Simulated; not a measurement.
Input of a run:

File input.yaml:

```yaml
crystal:
  lattice:
    - [3.6801875022, 0.0, 0.0]
    - [-1.8400937511, 3.1871358676, 0.0]
    - [0.0, 0.0, 6.02366704]
  atoms:
    - { symbol: As, position: [0.3333333333, 0.6666666667, 0.25] }
    - { symbol: As, position: [0.6666666667, 0.3333333333, 0.75] }
    - { symbol: Ti, position: [0.0, 0.0, 0.0] }
    - { symbol: Ti, position: [0.0, 0.0, 0.5] }
hamiltonian:
  xc: pbe
  pseudopotentials: { kind: paw }
kpoints:
  mp_grid: { grid: [8, 8, 5] }
scf:
  occupations: { method: gaussian, width: 0.025 }
output:
  forces: true
  stress: true
  eigenvalues: true
```

Potentials or basis: built-in PAW.

Command:

```console
$ dft run input.yaml --threads 2 --pin off --max-ram 5632MiB --backend cpu --events-out ev --progress --plain --runs-dir out
```

(1) What does it give for the pressure?

(2) Predict the band gap on the k mesh.

Answers

(1) 1.1 GPa.

(2) none (metal or under the smearing width).
